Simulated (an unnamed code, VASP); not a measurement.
**Ti32O65 (start site: O_i by the interstitialcy path): VASP beside the unnamed code**

Aim: how closely do two programs agree when they are given the same cell, functional and k mesh? The cell is taken from a series of runs on this material, whose earlier steps may have relaxed, scaled, displaced or heated it; both programs get it as it stands.

Program: the unnamed code. Level of theory: plane waves, with VASP 6.6.1 beside it; r2SCAN. Results are calculated unless marked as measured.

## (1) Starting point

The cell holds 97 atoms: 32 Ti and 65 O. Cell: a = 10.660 Å, b = 10.660 Å, c = 9.558 Å, α = 90.0°, β = 90.0°, γ = 90.0°. It derives from TiO2 (TiO2 (I4_1/amd)). Nearest the centre at fractional (0.688, 0.312, 0.229): O97 at 0.38 Å, Ti21 at 1.83 Å, Ti24 at 1.83 Å, O72 at 2.03 Å, Ti20 at 2.31 Å, O95 at 2.35 Å, O78 at 2.36 Å, O76 at 2.76 Å. The cell carries charge −2.

## (2) the unnamed code: single point, r2SCAN

The unnamed code runs on its default PAW (the set named soft_2) files.

With cell and atoms fixed, the geometry can't cause a difference; cores, projectors, grids and the points listed under the comparison can.

Contents of input.yaml:

```yaml
crystal:
  lattice:
    - [7.53758642, 7.53758642, 0.0]
    - [-7.53758642, 7.53758642, 0.0]
    - [0.0, 0.0, 9.55830747]
  atoms:
    - { symbol: Ti, position: [-0.00195198, 0.0020691, -0.00027373] }
    - { symbol: Ti, position: [-0.00158868, 0.25203006, 0.49737196] }
[... 5 atom lines left out ...]
    - { symbol: Ti, position: [0.37478115, 0.37518201, 0.25118525] }
    - { symbol: O, position: [0.12471515, 0.1255224, 0.45945735] }
[... 7 atom lines left out ...]
    - { symbol: O, position: [0.12232029, 0.12707031, 0.04306166] }
    - { symbol: O, position: [0.12086633, 0.37895368, 0.54346696] }
    - { symbol: O, position: [0.37688313, 0.12375528, 0.54354802] }
    - { symbol: O, position: [0.37515141, 0.37570141, 0.04317038] }
    - { symbol: O, position: [0.00051645, -0.00024933, 0.79154332] }
    - { symbol: O, position: [0.01067006, 0.25940084, 0.29631857] }
[... 1 atom line left out ...]
    - { symbol: O, position: [0.24882984, 0.25142988, 0.79289977] }
    - { symbol: Ti, position: [-0.00156088, 0.50109871, 0.00720822] }
[... 1 atom line left out ...]
    - { symbol: Ti, position: [0.24857537, 0.50148607, 0.50033693] }
[... 1 atom line left out ...]
    - { symbol: Ti, position: [0.11967167, 0.62213379, 0.25043485] }
[... 2 atom lines left out ...]
    - { symbol: Ti, position: [0.37794556, 0.88043399, 0.25042336] }
[... 2 atom lines left out ...]
    - { symbol: O, position: [0.37345333, 0.62665379, 0.95873151] }
    - { symbol: O, position: [0.37271928, 0.87520867, 0.45828554] }
    - { symbol: O, position: [-0.00290133, 0.49959643, 0.20784683] }
[... 2 atom lines left out ...]
    - { symbol: O, position: [0.24881542, 0.75141849, 0.20823634] }
[... 2 atom lines left out ...]
    - { symbol: O, position: [0.37319071, 0.62702076, 0.54327001] }
    - { symbol: O, position: [0.37405036, 0.87669586, 0.04328423] }
[... 1 atom line left out ...]
    - { symbol: O, position: [-0.00351859, 0.7488481, 0.2938844] }
[... 6 atom lines left out ...]
    - { symbol: Ti, position: [0.64398138, 0.14658238, 0.24386233] }
[... 11 atom lines left out ...]
    - { symbol: O, position: [0.62396631, 0.12653009, 0.04057472] }
    - { symbol: O, position: [0.6191865, 0.38098788, 0.54022273] }
    - { symbol: O, position: [0.87850759, 0.12169119, 0.54001287] }
    - { symbol: O, position: [0.87357864, 0.37623099, 0.04088639] }
    - { symbol: O, position: [0.49940485, 0.00200586, 0.79376241] }
    - { symbol: O, position: [0.48674646, 0.24302812, 0.29636012] }
[... 1 atom line left out ...]
    - { symbol: O, position: [0.74890084, 0.25143033, 0.79254343] }
    - { symbol: Ti, position: [0.49964657, 0.50045146, -0.00026084] }
    - { symbol: Ti, position: [0.49883612, 0.75174529, 0.50027728] }
    - { symbol: Ti, position: [0.74952741, 0.50083558, 0.49748546] }
    - { symbol: Ti, position: [0.74873143, 0.75137255, 0.00067157] }
[... 1 atom line left out ...]
    - { symbol: Ti, position: [0.62338916, 0.87799053, 0.75139104] }
    - { symbol: Ti, position: [0.87419034, 0.62479739, 0.75136107] }
    - { symbol: Ti, position: [0.87276803, 0.87718822, 0.25118958] }
    - { symbol: O, position: [0.62297234, 0.62712583, 0.45948646] }
[... 1 atom line left out ...]
    - { symbol: O, position: [0.8744913, 0.62693551, 0.95877147] }
[... 1 atom line left out ...]
    - { symbol: O, position: [0.49584004, 0.5043205, 0.20942444] }
[... 1 atom line left out ...]
    - { symbol: O, position: [0.74942841, 0.50116624, 0.70726269] }
    - { symbol: O, position: [0.74880668, 0.75140004, 0.2054381] }
    - { symbol: O, position: [0.62448341, 0.62494598, 0.04313423] }
[... 1 atom line left out ...]
    - { symbol: O, position: [0.87644264, 0.62333531, 0.54352776] }
[... 3 atom lines left out ...]
    - { symbol: O, position: [0.75690358, 0.51315102, 0.29630581] }
[... 1 atom line left out ...]
    - { symbol: O, position: [0.67746886, 0.32242229, 0.19183848] }
total_charge: -2
basis:
  ecutwfc: 500
  xc_grid: 2
hamiltonian:
  xc: r2scan
kpoints:
  mp_grid: { grid: [1, 1, 1], shift: [0.25, 0.25, 0.25] }
scf:
  occupations: { method: fixed }
  max_iter: 100
output:
  forces: true
  eigenvalues: true
checkpoint:
  write: "../qm2.start.r2scan.run"
  compress: false
  write_wavefunctions: false
  write_every: 100000
```

On the command line:

```bash
$ dft run input.yaml --threads 32 --pin off --max-ram 84787MiB --backend cuda --events-out ev --progress --plain --runs-dir out --max-vram 78GiB
```

What it wrote:

```text
Engine: dft, aarch64-unknown-linux-gnu
[...]
Pseudopotential: Ti, paw, valence charge 12, recommended cutoff 500 eV (meta_gga), Ti.paw
Pseudopotential: O, paw, valence charge 6, recommended cutoff 500 eV (meta_gga), O.paw
Functional definition: r2SCAN
[...]
Crystal: 97 atoms, lattice volume = 1086.114 Å³
Basis set: ecut = 500 eV, 27579 PW (Γ), exchange–correlation on 160×160×144 points (8 copies of the dense FFT grid, shifted against one another)
Bands: 485, of which v1, the nominal top of the filled ones, is band 388 counted from 1 (387 counted from 0)
[...]
Space group: P1 (ITA 1), of the structure as read, at distance tolerance 1.0e-4 Å
k-points: 1
[...]
Functional: x = r2scan, c = r2scan; τ floored in thin density (d = 2e-4 eV/Å³)
SCF iter   1: F=—  HF=-117228.945223 eV  |F-HF|=—  |Δ(HF+E_count)|=         —  Δρ=2.99e-2  dr2=1.17e1  dr2_τ=6.68e0  ethr=1.77e-3  ⟨swp⟩=3.0  Hψ=1561  notcnv=0  defer=93
[...]
SCF iter   2: F=—  HF=-117229.028170 eV  |F-HF|=—  |Δ(HF+E_count)|=   8.29e-2  Δρ=1.40e-2  dr2=1.12e0  dr2_τ=5.56e-1  ethr=1.51e-3  ⟨swp⟩=3.0  Hψ=951  notcnv=0  defer=92
[...]
automatic band count: iteration 3 solves 450 bands in place of 485: the levels show a gap, and the empty bands left out lie too high to hold charge; the band table lists the bands solved (type scf.n_e [...]
[...]
SCF iter   9: F=—  HF=-117228.878860 eV  |F-HF|=—  |Δ(HF+E_count)|=   4.67e-3  Δρ=1.89e-5  dr2=4.15e-6  dr2_τ=4.25e-7  ethr=3.68e-9  ⟨swp⟩=2.0  Hψ=645  notcnv=0  defer=57
SCF iter  10: F=—  HF=-117228.878861 eV  |F-HF|=—  |Δ(HF+E_count)|=   1.88e-7  Δρ=7.92e-6  dr2=6.24e-7  dr2_τ=8.20e-8  ethr=5.34e-10  ⟨swp⟩=2.0  Hψ=639  notcnv=0  defer=57
[...]
SCF 1 converged in 11 iterations: F = -117228.878861 eV  dr2 = 9.79e-8
[...]
SCF converged after 11 iterations
[...]
--- Band table (eV) ---
[...]
```

Run time: 2.2 s. Hardware: 1 × NVIDIA GB200 (shared by up to 2 runs) with 32 threads of Arm Neoverse V2, shared host; peak memory 1.4 GiB.

In the SCF lines HF is the Harris–Foulkes energy and dr2 the Hartree energy of the density residual, in eV; the loop may stop once dr2 is under the threshold and the program's other checks hold. Hψ counts applications of the Hamiltonian.

## (3) VASP: single point, r2SCAN

The same cell, functional and mesh now go to VASP, with its own data sets.

Lines of VASP's logs that name or quote its potential files are left out.

Contents of INCAR:

```
SYSTEM = Ti32O65
PREC = Accurate
ENCUT = 580
EDIFF = 1E-06
NELM = 120
ISMEAR = 0
SIGMA = 0.01
LREAL = Auto
ALGO = Normal
METAGGA = R2SCAN
LASPH = .TRUE.
NELECT = 776
NBANDS = 456
LORBIT = 11
LWAVE = .FALSE.
LCHARG = .FALSE.
ISIF = 2
ISYM = 0
GGA_COMPAT = .FALSE.
EFERMI = MIDGAP
LMIXTAU = .TRUE.
NCORE = 2
```

Contents of POSCAR:

```
Ti32O65
1.0
    7.5375864195      7.5375864195      0.0000000000
   -7.5375864195      7.5375864195      0.0000000000
    0.0000000000      0.0000000000      9.5583074700
Ti O
32 65
Direct
    0.9980480200      0.0020691000      0.9997262700
    0.9984113200      0.2520300600      0.4973719600
[... 5 atom lines left out ...]
    0.3747811500      0.3751820100      0.2511852500
    0.9984391200      0.5010987100      0.0072082200
[... 7 atom lines left out ...]
    0.4991985800      0.0017855000      0.0072141100
    0.4994107800      0.2506840800      0.4975321500
    0.7482856000      0.0018142300      0.4973412700
    0.7489360400      0.2512237500      0.0071808100
    0.6439813800      0.1465823800      0.2438623300
    0.6244628500      0.3757568300      0.7492180300
[... 1 atom line left out ...]
    0.8534742500      0.3558842600      0.2438730300
    0.4996465700      0.5004514600      0.9997391600
[... 1 atom line left out ...]
    0.7495274100      0.5008355800      0.4974854600
[... 1 atom line left out ...]
    0.6250247400      0.6253806900      0.2511678800
[... 2 atom lines left out ...]
    0.8727680300      0.8771882200      0.2511895800
[... 2 atom lines left out ...]
    0.3732237200      0.1257332200      0.9588067700
    0.3730476500      0.3772325000      0.4595008900
    0.0021218200      0.9980680000      0.2093965700
[... 2 atom lines left out ...]
    0.2487273100      0.2513742000      0.2054095900
[... 2 atom lines left out ...]
    0.3768831300      0.1237552800      0.5435480200
    0.3751514100      0.3757014100      0.0431703800
[... 1 atom line left out ...]
    0.0106700600      0.2594008400      0.2963185700
[... 6 atom lines left out ...]
    0.9970986700      0.4995964300      0.2078468300
[... 11 atom lines left out ...]
    0.6355745500      0.1381191300      0.4534310400
    0.6217184700      0.3783520400      0.9492339500
    0.8759465700      0.1241351500      0.9489101600
    0.8620993800      0.3646034300      0.4535295100
    0.5006763700      0.0030922000      0.2077781400
    0.4990786900      0.2507369400      0.7072551200
[... 1 atom line left out ...]
    0.8202096400      0.1799190500      0.1915308100
    0.6239663100      0.1265300900      0.0405747200
    0.6191865000      0.3809878800      0.5402227300
    0.8785075900      0.1216911900      0.5400128700
    0.8735786400      0.3762309900      0.0408863900
[... 1 atom line left out ...]
    0.4867464600      0.2430281200      0.2963601200
    0.7407569600      0.9895163700      0.2963039800
    0.7489008400      0.2514303300      0.7925434300
    0.6229723400      0.6271258300      0.4594864600
[... 1 atom line left out ...]
    0.8744913000      0.6269355100      0.9587714700
[... 1 atom line left out ...]
    0.4958400400      0.5043205000      0.2094244400
[... 1 atom line left out ...]
    0.7494284100      0.5011662400      0.7072626900
    0.7488066800      0.7514000400      0.2054381000
    0.6244834100      0.6249459800      0.0431342300
[... 1 atom line left out ...]
    0.8764426400      0.6233353100      0.5435277600
[... 3 atom lines left out ...]
    0.7569035800      0.5131510200      0.2963058100
[... 1 atom line left out ...]
    0.6774688600      0.3224222900      0.1918384800
```

Contents of KPOINTS:

```
Points of the shifted mesh
1
Reciprocal
 0.2500000000  0.2500000000  0.2500000000 1
```

Potentials, in the order of the species: Ti_sv and O (PBE family, release 64).

On the command line:

```bash
$ mpirun -np 8 vasp_std
```

What it wrote:

```text
[banner, memory and clock lines left out]
running    8 mpi-ranks, on    1 nodes
[...]
|                                                                             |
|               ----> ADVICE to this user running VASP <----                  |
|                                                                             |
|     You enforced a specific xc type in the INCAR file but a different       |
|     [... a line on the potential file left out ...]
|     I HOPE YOU KNOW WHAT YOU ARE DOING!                                     |
|                                                                             |

 LDA part: xc-table for (None), standard interpolation
 POSCAR, INCAR and KPOINTS ok, starting setup
[...]
entering main loop
       N       E                     dE             d eps       ncg     rms          rms(c)
DAV:   1     0.142312962849E+05    0.14231E+05   -0.40360E+05   912   0.221E+03
DAV:   2     0.195468445650E+04   -0.12277E+05   -0.11815E+05   912   0.696E+02
DAV:   3    -0.124746117329E+04   -0.32021E+04   -0.30888E+04  1096   0.303E+02
DAV:   4    -0.159844332638E+04   -0.35098E+03   -0.34998E+03  1288   0.106E+02
DAV:   5    -0.162839968893E+04   -0.29956E+02   -0.29940E+02  1448   0.252E+01BRMIX: very serious problems
 the old and the new charge density differ
 old charge density:   774.00000 new  776.00001
    0.132E+02
DAV:   6    -0.122940764374E+04    0.39899E+03   -0.13989E+03  1272   0.107E+02    0.475E+01
DAV:   7    -0.114629673178E+04    0.83111E+02   -0.12974E+02  1040   0.217E+01    0.226E+01
DAV:   8    -0.119702541771E+04   -0.50729E+02   -0.20906E+01  1144   0.117E+01    0.849E+00
DAV:   9    -0.108778484389E+04    0.10924E+03   -0.27156E+01   952   0.126E+01    0.774E+00
[...]
DAV:  23    -0.111198467021E+04    0.21811E-05   -0.14830E-06   584   0.330E-03    0.202E-03
DAV:  24    -0.111198466919E+04    0.10165E-05   -0.59333E-07   576   0.202E-03    0.826E-04
DAV:  25    -0.111198466954E+04   -0.34341E-06   -0.24984E-07   576   0.113E-03
   1 F= -.11119847E+04 E0= -.11119847E+04  d E =0.000000E+00
```

Hardware: 8 MPI ranks of AMD EPYC 7R43 (Zen 3), shared host.

OUTCAR, selected parts (step 3):

```text
  Total       42.3968875     38.4630476     38.4821088     -0.0108694     -0.0166753     -0.0203899
  in kB       62.5415955     56.7386076     56.7667256     -0.0160339     -0.0245986     -0.0300780
  external PRESSURE =      58.6823096 kB  Pullay stress =       0.0000000 kB

  FREE ENERGIE OF THE ION-ELECTRON SYSTEM (eV)
  ---------------------------------------------------
  free  energy   TOTEN  =     -1111.9846695383 eV

  energy  without entropy=    -1111.9846695383  energy(sigma->0) =    -1111.98466954

[... 3 further parts left out ...]
[key lines of the parts left out:]
E-fermi :   5.1822
```

The run ends at a pressure of 5.87 GPa, with forces up to 0.18 eV/Å.

## (4) Differences

Known differences besides the potentials themselves: VASP keeps PBE cores, the unnamed code makes them for the functional; fixed occupations in the unnamed code, narrow Gaussian smearing in VASP; the cutoff is 500 eV in the unnamed code and 580 eV in VASP (PREC = Accurate, projectors in real space); in our runs with r2SCAN, forces from VASP's data set Ti_sv part from the unnamed code's all-electron ones, so neither program is the reference here. Total energies have different zeros and are not compared.

The two programs side by side:

| quantity | unnamed code | VASP | difference |
| --- | --- | --- | --- |
| gap on the k mesh (eV) | 1.866 | 1.882 | -0.016 |

Forces on 7 of the 97 atoms, those with the largest forces and the largest differences (eV/Å; atoms numbered as in POSCAR):

| atom | unnamed code x, y, z | VASP x, y, z |
| --- | --- | --- |
| Ti20 | -0.003, 0.001, -0.079 | -0.006, 0.001, -0.148 |
| Ti21 | 0.018, -0.039, 0.015 | 0.017, -0.157, 0.066 |
| Ti24 | 0.003, 0.047, 0.017 | 0.000, 0.165, 0.070 |
| O53 | 0.000, 0.007, 0.006 | 0.000, -0.082, 0.064 |
| O69 | 0.000, -0.012, 0.003 | 0.000, 0.074, 0.062 |
| O72 | -0.023, -0.005, 0.029 | 0.098, -0.007, 0.034 |
| O97 | 0.009, 0.006, 0.030 | -0.114, 0.007, 0.034 |

The forces differ by 25 meV/Å r.m.s., which is 75.7 % of the r.m.s. force of 0.033 eV/Å (both taken over all components). A gap on the mesh is an upper bound, since the band edges may lie between its points. The cell carries a charge of -2 e against a uniform background, so its pressure also hangs on how the neutralising background is counted, and in a defect's cell a gap may be the spacing between its levels.

## (5) Results

| Item | Value |
| --- | --- |
| r.m.s. force difference (single point, r2SCAN) | 25 meV/Å |

The r.m.s. force difference is 25 meV/Å (single point, r2SCAN), beyond the 12 meV/Å picked in this series as the mark of a large difference. What causes the difference of the single point, r2SCAN pair stays open here. How closely two codes agree says nothing of how well the functional describes the real material.

[Lines on the potential files, build, host, timing and source positions are cut from VASP's logs without a mark.]

[Logs are printed without paths, hosts, clocks, repeated set-up lines and the standing remarks that a program may print on its own settings, such as how far it seeks lower states.]

[Hosts, paths, dates, database ids (printed as entryN), source tags and the programs' standing remarks are cut or masked in the printed files.]

[VASP runs that did not converge can be left out without a line of their own.]
